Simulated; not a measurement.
**AlGaN2: a sublattice displacement scan**

The task, for AlGaN2: map the energy as every N atom is pushed off its site.

Program: an electronic-structure code. Level of theory: DFT r2SCAN, scalar-relativistic, plane waves, PAW. These are calculated values, not measurements.

1 further run of the same task is left out (set aside as unsound or not needed).

**1. The structure to begin with**

It takes space group P-4m2 (No. 115, tetragonal). Conventional cell: a = 3.139 Å, b = 3.139 Å, c = 4.422 Å, α = 90.00°, β = 90.00°, γ = 90.00°. Al (site symmetry -4m2) has 4 N at 1.89 Å as nearest neighbours. Ga (site symmetry -4m2) has 4 N at 1.95 Å as nearest neighbours. Around N (site symmetry 2mm) lie 2 Al at 1.89 Å and 2 Ga at 1.95 Å.

As a file:

```cif
data_structure
_symmetry_space_group_name_H-M 'P-4m2'
_symmetry_Int_Tables_number 115
_cell_length_a 3.1385
_cell_length_b 3.1385
_cell_length_c 4.4224
_cell_angle_alpha 90.000
_cell_angle_beta 90.000
_cell_angle_gamma 90.000
_cell_volume 43.56
loop_
_atom_site_label
_atom_site_type_symbol
_atom_site_symmetry_multiplicity
_atom_site_Wyckoff_symbol
_atom_site_fract_x
_atom_site_fract_y
_atom_site_fract_z
_atom_site_occupancy
Al1 Al 1 c 0.50000 0.50000 0.50000 1
Ga1 Ga 1 a 0.00000 0.00000 0.00000 1
N1 N 2 g 0.50000 0.00000 0.73908 1
```

It goes back to an entry of the Materials Project, which need not be the stable form.

It is the result of an earlier relaxation at this level (volume 10.89 Å³/atom; gap on the mesh: 3.37 eV).

**2. The scan: a sublattice displacement scan**

Every N atom is moved by x along the Cartesian unit vector (0.000, -0.829, -0.559); the cell and all other atoms stay fixed. Forces below are components along that vector, summed over the moved atoms.

**3. At x = -0.500 Å**

Contents of input.yaml:

```yaml
crystal:
  lattice:
    - [3.1385264252, 0.0, 0.0]
    - [0.0, 3.1385264252, 0.0]
    - [0.0, 0.0, 4.4223567397]
  atoms:
    - { symbol: Al, position: [0.5, 0.5, 0.5] }
    - { symbol: Ga, position: [0.0, 0.0, 0.0] }
    - { symbol: "N", position: [0.5, 0.1321199952, 0.8022585068] }
    - { symbol: "N", position: [0.0, 0.6321199952, 0.3240921632] }
basis:
  ecutwfc: 500
kpoints:
  mp_grid: { grid: [8, 8, 6] }
hamiltonian:
  xc: r2scan
scf:
  occupations: { method: gaussian, width: 0.05 }
output:
  forces: true
  stress: true
  eigenvalues: true
```

The run is started by

```bash
$ dft run input.yaml --threads 1 --pin off --max-ram 2560MiB --backend cpu --events-out ev --progress --plain --runs-dir out
```

The program printed, shortened:

```text
Warning: RAYON_NUM_THREADS=1 ignored (pool sized by the plan → 1); use --threads N
[...]
Pseudopotentials: kind: paw
Pseudopotential: Al, paw, valence charge 3, recommended cutoff 500 eV (meta_gga), Al.paw
Pseudopotential: Ga, paw, valence charge 13, recommended cutoff 500 eV (meta_gga), Ga.paw
Pseudopotential: N, paw, valence charge 5, recommended cutoff 500 eV (meta_gga), N.paw
Functional definition: r2SCAN
[...]
Crystal: 4 atoms, lattice volume = 43.562 Å³
Basis set: ecut = 500 eV, 1093 PW (Γ), exchange–correlation on 96×96×144 points (64 copies of the dense FFT grid, shifted against one another)
Bands: 17, of which v1, the nominal top of the filled ones, is band 13 counted from 1 (12 counted from 0)
Symmetry: 2 space group operations
Space group: Pm (ITA 6), of the structure as read, at distance tolerance 3.5e-5 Å
k-points: 130 of 384 (time reversal used)
[...]
SCF iter   1: F=—  HF=-5103.227370 eV  |F-HF|=—  |Δ(HF+E_count)|=         —  Δρ=1.02e-2  dr2=2.90e-2  dr2_τ=2.84e-1  ethr=1.77e-3  ⟨swp⟩=5.2  Hψ=11223  notcnv=0
[...]
SCF iter   8: F=-5103.318149 eV  HF=-5103.318149 eV  |F-HF|=9.16e-9  |Δ(HF+E_count)|=   5.51e-8  Δρ=7.20e-6  dr2=2.01e-8  dr2_τ=2.30e-10  ethr=3.85e-10  ⟨swp⟩=3.0  Hψ=8082  notcnv=0
[...]
SCF converged after 8 iterations
Free energy (F): -5103.318149 eV
[...]
E sigma→0 (E₀):  -5103.318149 eV
Fermi energy:    10.179577 eV
[...]
--- Forces (eV/Å), atoms counted from 1 ---
  atom   1  Al     0.00000000     1.92458831     0.49397700
  atom   2  Ga     0.00000000     1.13165607     0.80588408
  atom   3  N      0.00000000    -1.69977044    -0.42983400
  atom   4  N      0.00000000    -1.35647737    -0.87000915
[...]
--- Stress (GPa, compression-positive) ---
       13.239691       0.000000       0.000000
        0.000000       7.751499      -6.462654
        0.000000      -6.463075      12.338365
  P = ⅓ Tr σ = 11.1099 GPa (111.099 kbar)
--- Band table (eV; the first three rows and the last of 130) ---
  k-point 0: bands = ["-8.3176", "-6.6945", "-5.4366", "-5.4046", "-5.3007", "-5.2448", "-4.1636", "2.4402", "5.4223", "6.6318", "7.4786", "7.6918", "8.9537", "11.4054", "11.8804", "15.8477", "20.5542"]
[...]
```

Run time: 52 s. Hardware: 1 thread of Intel Xeon at 2.50GHz (Skylake/Cascade Lake), shared host; peak memory 0.52 GiB.

**4. Point x = 0.375 Å**

input.yaml, as its differences from that of step 3:

```diff
@@ -8,4 +8,4 @@
     - { symbol: Ga, position: [0.0, 0.0, 0.0] }
-    - { symbol: "N", position: [0.5, 0.1321199952, 0.8022585068] }
-    - { symbol: "N", position: [0.0, 0.6321199952, 0.3240921632] }
+    - { symbol: "N", position: [0.5, -0.0990899964, 0.6917016705] }
+    - { symbol: "N", position: [0.0, 0.4009100036, 0.2135353269] }
 basis:
```

The run is started by

```bash
$ dft run input.yaml --threads 1 --pin off --max-ram 2560MiB --backend cpu --events-out ev --progress --plain --runs-dir out
```

The program printed, shortened:

```text
[...]
SCF converged after 8 iterations
Free energy (F): -5101.127829 eV
[...]
E sigma→0 (E₀):  -5101.127829 eV
Fermi energy:    9.935049 eV
[...]
--- Forces (eV/Å), atoms counted from 1 ---
  atom   1  Al     0.00000000   -11.76844186    -7.83088385
  atom   2  Ga     0.00000000    -9.78813568    -7.33234528
  atom   3  N      0.00000000    11.43983898     7.68432521
  atom   4  N      0.00000000    10.11685366     7.47899388
[...]
--- Stress (GPa, compression-positive) ---
       -9.070841       0.000000       0.000000
        0.000000      66.679803      53.518080
        0.000000      53.518194      29.560369
  P = ⅓ Tr σ = 29.0564 GPa (290.564 kbar)
--- Band table (eV; the first three rows and the last of 130) ---
  k-point 0: bands = ["-8.7734", "-6.8925", "-5.6564", "-5.5352", "-5.5253", "-5.3907", "-4.1748", "2.5202", "5.8177", "5.9832", "7.0692", "8.4255", "8.4487", "11.4214", "12.0302", "16.1382", "20.0849"]
[...]
```

Wall time 53 s (1 thread of Intel Xeon at 2.50GHz (Skylake/Cascade Lake), shared host); peak memory 0.52 GiB.

**5. x = -0.250 Å**

input.yaml, as its differences from that of step 4:

```diff
@@ -8,4 +8,4 @@
     - { symbol: Ga, position: [0.0, 0.0, 0.0] }
-    - { symbol: "N", position: [0.5, -0.0990899964, 0.6917016705] }
-    - { symbol: "N", position: [0.0, 0.4009100036, 0.2135353269] }
+    - { symbol: "N", position: [0.5, 0.0660599976, 0.7706708393] }
+    - { symbol: "N", position: [0.0, 0.5660599976, 0.2925044957] }
 basis:
```

The run is started by

```bash
$ dft run input.yaml --threads 1 --pin off --max-ram 2560MiB --backend cpu --events-out ev --progress --plain --runs-dir out
```

The program printed, shortened:

```text
[...]
SCF converged after 9 iterations
Free energy (F): -5104.231389 eV
[...]
E sigma→0 (E₀):  -5104.231389 eV
Fermi energy:    10.081753 eV
[...]
--- Forces (eV/Å), atoms counted from 1 ---
  atom   1  Al     0.00000000     1.84979217     0.90351472
  atom   2  Ga     0.00000000     1.29198706     0.94767878
  atom   3  N      0.00000000    -1.70153390    -0.86954795
  atom   4  N      0.00000000    -1.44023636    -0.98165476
[...]
--- Stress (GPa, compression-positive) ---
        8.765955       0.000000       0.000000
        0.000000       0.412586      -7.002880
        0.000000      -7.002791       4.991897
  P = ⅓ Tr σ = 4.7235 GPa (47.235 kbar)
--- Band table (eV; the first three rows and the last of 130) ---
  k-point 0: bands = ["-8.2162", "-6.6307", "-5.3281", "-5.2554", "-5.2310", "-5.0882", "-4.1324", "2.5118", "5.5487", "6.1497", "7.6757", "7.8683", "8.6632", "11.5003", "12.1510", "16.3253", "20.4316"]
[...]
```

It took 51 s on 1 thread of Intel Xeon at 2.50GHz (Skylake/Cascade Lake), shared host; peak memory 0.52 GiB.

**6. x = 0.125 Å**

input.yaml, as its differences from that of step 5:

```diff
@@ -8,4 +8,4 @@
     - { symbol: Ga, position: [0.0, 0.0, 0.0] }
-    - { symbol: "N", position: [0.5, 0.0660599976, 0.7706708393] }
-    - { symbol: "N", position: [0.0, 0.5660599976, 0.2925044957] }
+    - { symbol: "N", position: [0.5, -0.0330299988, 0.723289338] }
+    - { symbol: "N", position: [0.0, 0.4669700012, 0.2451229944] }
 basis:
```

The run is started by

```bash
$ dft run input.yaml --threads 1 --pin off --max-ram 2560MiB --backend cpu --events-out ev --progress --plain --runs-dir out
```

The program printed, shortened:

```text
Warning: RAYON_NUM_THREADS=1 ignored (pool sized by the plan → 1); use --threads N
[...]
[... 5 set-up lines as earlier in the session ...]
[...]
Crystal: 4 atoms, lattice volume = 43.562 Å³
Basis set: ecut = 500 eV, 1093 PW (Γ), exchange–correlation on 96×96×144 points (64 copies of the dense FFT grid, shifted against one another)
Bands: 17, of which v1, the nominal top of the filled ones, is band 13 counted from 1 (12 counted from 0)
[... 2 set-up lines as earlier in the session ...]
k-points: 130 of 384 (time reversal used)
[...]
SCF iter   8: F=-5104.541616 eV  HF=-5104.541616 eV  |F-HF|=3.80e-8  |Δ(HF+E_count)|=   1.06e-7  Δρ=1.21e-5  dr2=6.67e-8  dr2_τ=1.33e-9  ethr=3.85e-10  ⟨swp⟩=2.9  Hψ=8331  notcnv=0
[...]
SCF converged after 8 iterations
Free energy (F): -5104.541616 eV
[...]
E sigma→0 (E₀):  -5104.541616 eV
Fermi energy:    9.923757 eV
[...]
--- Forces (eV/Å), atoms counted from 1 ---
  atom   1  Al     0.00000000    -2.14364975    -1.36694531
  atom   2  Ga     0.00000000    -1.73933725    -1.27720553
  atom   3  N      0.00000000     2.05116797     1.33384134
  atom   4  N      0.00000000     1.83184990     1.31032226
[...]
--- Stress (GPa, compression-positive) ---
       -4.084228       0.000000       0.000000
        0.000000       8.443628       9.024013
        0.000000       9.023972       2.258048
  P = ⅓ Tr σ = 2.2058 GPa (22.058 kbar)
--- Band table (eV; the first three rows and the last of 130) ---
  k-point 0: bands = ["-8.1720", "-6.5995", "-5.2706", "-5.2245", "-5.1859", "-5.0317", "-4.1101", "2.5491", "5.7046", "5.8864", "7.7137", "8.2309", "8.3196", "11.5280", "12.2316", "16.5003", "20.1964"]
[...]
```

Wall time 47 s (1 thread of Intel Xeon at 2.50GHz (Skylake/Cascade Lake), shared host); peak memory 0.52 GiB.

**7. Point x = 0.500 Å**

input.yaml, as its differences from that of step 6:

```diff
@@ -8,4 +8,4 @@
     - { symbol: Ga, position: [0.0, 0.0, 0.0] }
-    - { symbol: "N", position: [0.5, -0.0330299988, 0.723289338] }
-    - { symbol: "N", position: [0.0, 0.4669700012, 0.2451229944] }
+    - { symbol: "N", position: [0.5, -0.1321199952, 0.6759078368] }
+    - { symbol: "N", position: [0.0, 0.3678800048, 0.1977414932] }
 basis:
```

The run is started by

```bash
$ dft run input.yaml --threads 1 --pin off --max-ram 2560MiB --backend cpu --events-out ev --progress --plain --runs-dir out
```

The program printed, shortened:

```text
Warning: RAYON_NUM_THREADS=1 ignored (pool sized by the plan → 1); use --threads N
[...]
[... 5 set-up lines as earlier in the session ...]
[...]
Crystal: 4 atoms, lattice volume = 43.562 Å³
Basis set: ecut = 500 eV, 1093 PW (Γ), exchange–correlation on 96×96×144 points (64 copies of the dense FFT grid, shifted against one another)
Bands: 17, of which v1, the nominal top of the filled ones, is band 13 counted from 1 (12 counted from 0)
[... 2 set-up lines as earlier in the session ...]
k-points: 130 of 384 (time reversal used)
[...]
SCF iter   7: F=-5096.501434 eV  HF=-5096.501434 eV  |F-HF|=1.87e-8  |Δ(HF+E_count)|=   7.46e-7  Δρ=1.12e-5  dr2=4.46e-8  dr2_τ=2.45e-9  ethr=3.85e-10  ⟨swp⟩=5.6  Hψ=10562  notcnv=0
[...]
SCF converged after 7 iterations
Free energy (F): -5096.501434 eV
[...]
E sigma→0 (E₀):  -5096.501434 eV
Fermi energy:    9.855999 eV
[...]
--- Forces (eV/Å), atoms counted from 1 ---
  atom   1  Al     0.00000000   -22.14903755   -14.81974848
  atom   2  Ga     0.00000000   -18.49516065   -14.05271222
  atom   3  N      0.00000000    21.66365485    14.60259535
  atom   4  N      0.00000000    18.98066679    14.26995171
[...]
--- Stress (GPa, compression-positive) ---
       -9.905348       0.000000       0.000000
        0.000000     134.631589     102.265298
        0.000000     102.266001      64.219847
  P = ⅓ Tr σ = 62.9820 GPa (629.820 kbar)
--- Band table (eV; the first three rows and the last of 130) ---
  k-point 0: bands = ["-9.5601", "-7.0518", "-6.1315", "-5.9756", "-5.8441", "-5.7190", "-4.2282", "2.5640", "5.9340", "5.9749", "6.9473", "8.3597", "8.3939", "11.3181", "11.9107", "15.9269", "20.1043"]
[...]
```

It took 49 s on 1 thread of Intel Xeon at 2.50GHz (Skylake/Cascade Lake), shared host; peak memory 0.52 GiB.

**8. Point x = -0.375 Å**

input.yaml, as its differences from that of step 7:

```diff
@@ -8,4 +8,4 @@
     - { symbol: Ga, position: [0.0, 0.0, 0.0] }
-    - { symbol: "N", position: [0.5, -0.1321199952, 0.6759078368] }
-    - { symbol: "N", position: [0.0, 0.3678800048, 0.1977414932] }
+    - { symbol: "N", position: [0.5, 0.0990899964, 0.7864646731] }
+    - { symbol: "N", position: [0.0, 0.5990899964, 0.3082983295] }
 basis:
```

The run is started by

```bash
$ dft run input.yaml --threads 1 --pin off --max-ram 2560MiB --backend cpu --events-out ev --progress --plain --runs-dir out
```

The program printed, shortened:

```text
[...]
SCF converged after 8 iterations
Free energy (F): -5103.761194 eV
[...]
E sigma→0 (E₀):  -5103.761194 eV
Fermi energy:    10.146713 eV
[...]
--- Forces (eV/Å), atoms counted from 1 ---
  atom   1  Al     0.00000000     2.03276561     0.79506365
  atom   2  Ga     0.00000000     1.31188529     0.95814193
  atom   3  N      0.00000000    -1.83585880    -0.74848330
  atom   4  N      0.00000000    -1.50881469    -1.00474163
[...]
--- Stress (GPa, compression-positive) ---
       11.880757       0.000000       0.000000
        0.000000       4.053180      -7.398233
        0.000000      -7.398599       8.948552
  P = ⅓ Tr σ = 8.2942 GPa (82.942 kbar)
--- Band table (eV; the first three rows and the last of 130) ---
  k-point 0: bands = ["-8.2780", "-6.6709", "-5.3923", "-5.3303", "-5.2708", "-5.1683", "-4.1550", "2.4705", "5.4659", "6.3915", "7.5529", "7.7573", "8.8335", "11.4599", "12.0284", "16.0912", "20.4940"]
[...]
```

Wall time 52 s (1 thread of Intel Xeon at 2.50GHz (Skylake/Cascade Lake), shared host); peak memory 0.52 GiB.

**9. x = 0.250 Å**

input.yaml, as its differences from that of step 8:

```diff
@@ -8,4 +8,4 @@
     - { symbol: Ga, position: [0.0, 0.0, 0.0] }
-    - { symbol: "N", position: [0.5, 0.0990899964, 0.7864646731] }
-    - { symbol: "N", position: [0.0, 0.5990899964, 0.3082983295] }
+    - { symbol: "N", position: [0.5, -0.0660599976, 0.7074955043] }
+    - { symbol: "N", position: [0.0, 0.4339400024, 0.2293291607] }
 basis:
@@ -22 +22,5 @@
   eigenvalues: true
+  write_density: true
+  write_potential: true
+  elf: true
+  volumetric_format: npy
```

The run is started by

```bash
$ dft run input.yaml --threads 1 --pin off --max-ram 2560MiB --backend cpu --events-out ev --progress --plain --runs-dir out
```

The program printed, shortened:

```text
Warning: RAYON_NUM_THREADS=1 ignored (pool sized by the plan → 1); use --threads N
[...]
[... 5 set-up lines as earlier in the session ...]
[...]
Crystal: 4 atoms, lattice volume = 43.562 Å³
Basis set: ecut = 500 eV, 1093 PW (Γ), exchange–correlation on 96×96×144 points (64 copies of the dense FFT grid, shifted against one another)
Bands: 17, of which v1, the nominal top of the filled ones, is band 13 counted from 1 (12 counted from 0)
[... 2 set-up lines as earlier in the session ...]
k-points: 130 of 384 (time reversal used)
[...]
SCF iter   8: F=-5103.495651 eV  HF=-5103.495651 eV  |F-HF|=1.08e-9  |Δ(HF+E_count)|=   6.35e-8  Δρ=4.07e-6  dr2=4.49e-9  dr2_τ=1.73e-10  ethr=3.85e-10  ⟨swp⟩=6.0  Hψ=13774  notcnv=0
[...]
SCF converged after 8 iterations
Free energy (F): -5103.495651 eV
[...]
E sigma→0 (E₀):  -5103.495651 eV
Fermi energy:    9.956155 eV
[...]
--- Forces (eV/Å), atoms counted from 1 ---
  atom   1  Al     0.00000000    -5.73132438    -3.76041840
  atom   2  Ga     0.00000000    -4.73285020    -3.50358915
  atom   3  N      0.00000000     5.53119826     3.67719752
  atom   4  N      0.00000000     4.93300682     3.58683510
[...]
--- Stress (GPa, compression-positive) ---
       -7.176681       0.000000       0.000000
        0.000000      28.308942      25.191081
        0.000000      25.191029      10.856751
  P = ⅓ Tr σ = 10.6630 GPa (106.630 kbar)
--- Band table (eV; the first three rows and the last of 130) ---
  k-point 0: bands = ["-8.3526", "-6.7157", "-5.4013", "-5.3131", "-5.3106", "-5.1550", "-4.1363", "2.5240", "5.7219", "5.9619", "7.3598", "8.3597", "8.4238", "11.4885", "12.1493", "16.3432", "20.1237"]
[...]
```

Run time: 64 s. Hardware: 1 thread of Intel Xeon at 2.50GHz (Skylake/Cascade Lake), shared host; peak memory 0.52 GiB.

Density in a lattice plane of the grid's cell (edges 3.14 and 4.42 Å, at 0.000 of the third edge), which holds Ga and N.

Ten even steps from '0' (0.05 e/Å³) to '9' (52.84 e/Å³):
```
541000000000000014
110000000000000001
000000000000000000
000000000000000000
000000000000000000
000000000000000000
000000000000000000
000000000000000000
000000000000000000
000000000000000000
000000000000000000
000000000000000000
000000000000000000
000000000000000000
000000000000000000
000000000000000000
000000000000000000
110000000000000001
541000000000000014
962000000000000026
```
Columns run along the first of these edges and rows up along the second, over one cell in 18 and 20 even steps from the bottom left corner. Atoms in the plane (fractional): Ga at (0.00, 0.00), N at (0.43, 0.23).

ELF in the same plane.

Ten even steps from '0' (0.02) to '9' (0.82):
```
000122344432221100
001222222111122100
112221110001112211
111111100000111111
111110000000011111
111000000000000111
000000000000000000
000000011100000000
000001233321000000
000123566653210000
001246889886421000
012578999998642000
024689999999863100
135799765689875211
236898510269985311
224798621379975222
123589865799963211
001368999999742110
000135799997531100
400123567765321000
```
Columns run along the first of these edges and rows up along the second, over one cell in 18 and 20 even steps from the bottom left corner. Atoms in the plane (fractional): Ga at (0.00, 0.00), N at (0.43, 0.23).

Both are smooth fields of the valence electrons: close to the nuclei they are not physical.

The highest ELF values outside the cores: 0.89 on the N–Al line, 0.8 Å from N; 0.83 on the N–Ga line, 0.7 Å from N; 0.83 in the shell around N, 0.7 Å from N.

**10. x = -0.125 Å**

Contents of input.yaml:

```yaml
crystal:
  lattice:
    - [3.1385264252, 0.0, 0.0]
    - [0.0, 3.1385264252, 0.0]
    - [0.0, 0.0, 4.4223567397]
  atoms:
    - { symbol: Al, position: [0.5, 0.5, 0.5] }
    - { symbol: Ga, position: [0.0, 0.0, 0.0] }
    - { symbol: "N", position: [0.5, 0.0330299988, 0.7548770056] }
    - { symbol: "N", position: [0.0, 0.5330299988, 0.276710662] }
basis:
  ecutwfc: 500
kpoints:
  mp_grid: { grid: [8, 8, 6] }
hamiltonian:
  xc: r2scan
scf:
  occupations: { method: gaussian, width: 0.05 }
output:
  forces: true
  stress: true
  eigenvalues: true
```

The run is started by

```bash
$ dft run input.yaml --threads 1 --pin off --max-ram 2560MiB --backend cpu --events-out ev --progress --plain --runs-dir out
```

The program printed, shortened:

```text
Warning: RAYON_NUM_THREADS=1 ignored (pool sized by the plan → 1); use --threads N
[...]
[... 5 set-up lines as earlier in the session ...]
[...]
Crystal: 4 atoms, lattice volume = 43.562 Å³
Basis set: ecut = 500 eV, 1093 PW (Γ), exchange–correlation on 96×96×144 points (64 copies of the dense FFT grid, shifted against one another)
Bands: 17, of which v1, the nominal top of the filled ones, is band 13 counted from 1 (12 counted from 0)
[... 2 set-up lines as earlier in the session ...]
k-points: 130 of 384 (time reversal used)
[...]
SCF iter   8: F=-5104.630551 eV  HF=-5104.630551 eV  |F-HF|=4.38e-8  |Δ(HF+E_count)|=   1.05e-7  Δρ=1.28e-5  dr2=7.57e-8  dr2_τ=1.90e-9  ethr=3.85e-10  ⟨swp⟩=2.9  Hψ=8334  notcnv=0
[...]
SCF converged after 8 iterations
Free energy (F): -5104.630551 eV
[...]
E sigma→0 (E₀):  -5104.630551 eV
Fermi energy:    9.978755 eV
[...]
--- Forces (eV/Å), atoms counted from 1 ---
  atom   1  Al     0.00000000     1.23359782     0.68843073
  atom   2  Ga     0.00000000     0.92054510     0.67402424
  atom   3  N      0.00000000    -1.15270143    -0.66773555
  atom   4  N      0.00000000    -1.00144603    -0.69472932
[...]
--- Stress (GPa, compression-positive) ---
        4.540209       0.000000       0.000000
        0.000000      -1.647070      -4.811646
        0.000000      -4.811614       1.542129
  P = ⅓ Tr σ = 1.4784 GPa (14.784 kbar)
--- Band table (eV; the first three rows and the last of 130) ---
  k-point 0: bands = ["-8.1559", "-6.5874", "-5.2612", "-5.2167", "-5.1769", "-5.0235", "-4.1097", "2.5479", "5.6582", "5.9344", "7.8318", "8.0126", "8.4281", "11.5295", "12.2319", "16.4976", "20.2608"]
[...]
```

It took 51 s on 1 thread of Intel Xeon at 2.50GHz (Skylake/Cascade Lake), shared host; peak memory 0.52 GiB.

**11. Results of the scan**

The scan, with free energies counted from the undisturbed cell:

```
 x (Å)  ΔE (meV/cell)  force on the moved atoms (eV/Å)  pressure (GPa)  gap on the mesh (eV)
-0.500         1489.8                            3.261            11.1                  2.45
-0.375         1046.8                            3.753             8.3                  2.63
-0.250          576.6                            3.640             4.7                  2.84
-0.125          177.4                            2.548             1.5                  3.10
 0.000            0.0                            0.000             0.0                  3.37
 0.125          266.4                           -4.698             2.2                  3.21
 0.250         1312.3                          -12.737            10.7                  3.06
 0.375         3680.1                          -26.350            29.1                  2.97
 0.500         8306.5                          -49.840            63.0                  2.92
```

**12. Outcome**

| quantity | value |
| --- | --- |
| force constant along x, over ±0.125 Å | 28.98 eV/Å² for the 2 moved atoms together |

**Reading.** The restoring force grows by 28.98 eV/Å per Å near the site for the 2 atoms together, 14.49 on average. The step of 0.12 Å is wide, so anharmonic terms mix in. No sampled point lies below the undisturbed cell. The well is lopsided: x = 0.500 Å costs 8307 meV against 1490 meV on the other side, and the dearer side brings atoms closer together. The gap on the mesh stays between 2.45 and 3.37 eV. Where forces pass 15 eV/Å atoms stand far too close, the PAW spheres overlap strongly and those numbers are rough.
